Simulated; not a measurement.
# ZrRh: from pressures at one cell to lattice constants

```cif
data_structure
_symmetry_space_group_name_H-M 'Pm-3m'
_symmetry_Int_Tables_number 221
_cell_length_a 3.2950
_cell_length_b 3.2950
_cell_length_c 3.2950
_cell_angle_alpha 90.000
_cell_angle_beta 90.000
_cell_angle_gamma 90.000
_cell_volume 35.77
loop_
_atom_site_label
_atom_site_type_symbol
_atom_site_symmetry_multiplicity
_atom_site_Wyckoff_symbol
_atom_site_fract_x
_atom_site_fract_y
_atom_site_fract_z
_atom_site_occupancy
Zr1 Zr 1 b 0.50000 0.50000 0.50000 1
Rh1 Rh 1 a 0.00000 0.00000 0.00000 1
```

The runs use the primitive cell with vectors (3.295, 0.000, 0.000), (0.000, 3.295, 0.000), (0.000, 0.000, 3.295) Å, to which the k mesh refers.

The cell is COD entry 1523579, as deposited and not checked against the literature; nothing was relaxed.

Spin polarisation is left out, and whether a magnetic state lies lower isn't shown here.

All-electron LAPW, scalar-relativistic.

Sampling and basis: a Γ-centred 11×11×11 k mesh, Fermi–Dirac smearing of 0.05 eV, basis error target 1 meV/atom, no spin polarisation.

With PBE, a Birch–Murnaghan fit over five volumes gives V0 = 17.90 Å³/atom, B0 = 163.7 GPa and B0′ = 4.12. At the listed cell (17.89 Å³/atom) the functionals give these pressures:

```tsv
functional	P (GPa)
PBE	0.10
LDA	-10.10
PBEsol	-6.11
r²SCAN	-1.99
```

(1) Taking the stiffness at this cell, B = B0 + B0′P = 164.1 GPa, to hold for all functionals, estimate each one's zero-pressure volume for this shape.

Results:

(1) Murnaghan's form from the cell, V0 = V (1 − B0′P/B)^(−1/B0′), gives LDA 16.93, PBEsol 17.28, r²SCAN 17.68 Å³/atom, against 17.90 for PBE; in length, LDA -1.8 %, PBEsol -1.2 %, r²SCAN -0.4 % from PBE. Each functional's own stiffness differs, by 20 to 30 % at times, and the shifts of volume are uncertain by as much.

Cost: 8 timed runs behind this (inputs of 2 atoms) needed 19 to 31 s of wall time each (median 22 s), on one thread of Arm Neoverse V1 (where recorded). Some hosts were shared, so the times are rough. The program was a development build.
